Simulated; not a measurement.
## Field gradients at the nuclei in In2O3 at a changed volume

The cell is a structure deposited in the COD, relaxed with PBE at fixed cell and then changed (volume scaled by 1.06, ions relaxed).

```cif
data_In2O3
_symmetry_space_group_name_H-M 'R-3c:H'
_symmetry_Int_Tables_number 167
_cell_length_a 5.5946
_cell_length_b 5.5946
_cell_length_c 14.7946
_cell_angle_alpha 90.000
_cell_angle_beta 90.000
_cell_angle_gamma 120.000
loop_
_atom_site_label
_atom_site_type_symbol
_atom_site_symmetry_multiplicity
_atom_site_Wyckoff_symbol
_atom_site_fract_x
_atom_site_fract_y
_atom_site_fract_z
In In 12 c 0.0000 0.0000 0.8571
O O 18 e 0.9631 0.3333 0.0833
```

One atom of each set is listed; the run and its k-mesh use a cell of 10 atoms with edges of 5.90, 5.90, 5.90 Å.

Computed with an electronic-structure code: DFT, PBE, plane waves and PAW, scalar-relativistic, 420 eV cutoff, Γ-centred 7×7×7 k-points, Fermi–Dirac smearing 0.02 eV.

Conventions: |V_zz| ≥ |V_yy| ≥ |V_xx|, η = (V_xx − V_yy)/V_zz, C_Q = eQV_zz/h. ν_Q = 3|C_Q|/[2I(2I − 1)].

In-115: I = 9/2, Q = 772.0 mb; 17O: I = 5/2, Q = -25.58 mb. Q values from Pyykkö, Mol. Phys. 116, 1328 (2018).

| site | atoms | first shell | C_Q (MHz) | η | ν_Q (MHz) |
| --- | --- | --- | --- | --- | --- |
| In | 4 | 6 O at 2.16–2.29 Å | 76.1 | 0.00 | 3.17 |
| O | 6 | 4 In at 2.16–2.29 Å | 2.95 | 0.53 | 0.443 |

An axis of threefold or higher order runs through In, so V_zz lies along it and η is zero.

Without spin–orbit coupling (the program notes it for In) the gradients can shift by some per cent, and by up to a factor of two, as the program warns.

The relaxation (3 steps) took 13 s of wall time (51 s of CPU time) and 0.66 GiB at its peak, on 4 threads of Arm Neoverse V2 (aarch64; 8 cores open to the job, memory cap 8.0 GiB, no GPU), a shared host with a load of 0.5 a core.
